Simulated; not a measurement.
**MgH₄Cl₂O₂ single point**

Input file of the program:

```yaml
crystal:
  lattice:
    - [3.729241, 4.304449, 0.0]
    - [3.729241, -4.304449, 0.0]
    - [0.546882, 0.0, -3.624652]
  atoms:
    - { symbol: Mg, position: [0.0, 0.0, 0.0] }
    - { symbol: Cl, position: [0.23723, 0.23723, 0.4412] }
    - { symbol: Cl, position: [0.76277, 0.76277, 0.5588] }
    - { symbol: O, position: [0.2342, 0.7658, 0.0] }
    - { symbol: O, position: [0.7658, 0.2342, 0.0] }
    - { symbol: H, position: [0.40955, 0.80195, 0.977] }
    - { symbol: H, position: [0.19805, 0.59045, 0.023] }
    - { symbol: H, position: [0.59045, 0.19805, 0.023] }
    - { symbol: H, position: [0.80195, 0.40955, 0.977] }
  symmetry: { tolerance: 0.0003 }
kpoints:
  mp_grid: { grid: [5, 5, 7], shift: [0, 0, 0] }
  band_path:
    path:
      - [-0.48724512, -0.51275488, -0.5]
      - [-0.5, -0.5, -0.5]
      - [0.0, 0.0, 0.0]
      - [0.5, -0.5, 0.0]
    npoints: 17
magnetization:
  spin_polarized: false
scf:
  occupations: { method: fermi_dirac }
  lower_state_search: "off"
  max_iter: 200
hamiltonian:
  pseudopotentials: { kind: paw }
  xc: pbe
total_charge: 1
basis:
  ecutwfc: 420
  fft_grid_basis: typed
output:
  forces: true
  stress: true
  eigenvalues: true
  bader: true
  populations: true
  elf: true
  write_potential: true
  volumetric_format: npy
  dos:
    e_range: [-12, 8]
    de: 0.05
    projected: { site_lists: { Cl: [Cl], H: [H], Mg: [Mg], O: [O] } }
checkpoint:
  read: saved_state
```

The run starts from an earlier solution of this cell. 

Excerpt of what it printed:

```
Free energy (F): -5288.2750 eV
Harris-Foulkes:  -5288.2750 eV  (|F-HF|=1.69e-8)
Internal energy: -5288.0630 eV  (E = F + TS)
E sigma→0 (E₀):  -5288.1690 eV
Entropy (-TS):   -0.2120 eV (-23.554 meV/atom)
Fermi energy:    0.0741 eV
--- Stress (GPa, compression-positive) ---
        2.8732       0.0000       0.5413
        0.0000       2.5943       0.0000
        0.5413       0.0000       1.8714
  P = ⅓ Tr σ = 2.4463 GPa (24.463 kbar)
--- Bader charges: 9 sites ---
  site symbol  charge [e]  shift [e]
     0     Mg      1.7484     0.0028
     1     Cl     -0.4716     0.0003
     2     Cl     -0.4716     0.0003
     3      O     -1.1319     0.0035
     4      O     -1.1318     0.0035
     5      H      0.6146     0.0023
     6      H      0.6147     0.0023
     7      H      0.6146     0.0023
     8      H      0.6147     0.0023
```

Origin: a database entry at a rescaled volume. Caveats: many states at the Fermi level without spin polarisation, so a magnetic state may lie lower; charged cell with a uniform background.

Run time: the run behind this (9 atoms in its input) took 1.7 min (wall time) on one thread (processor not recorded). The program was a development build.
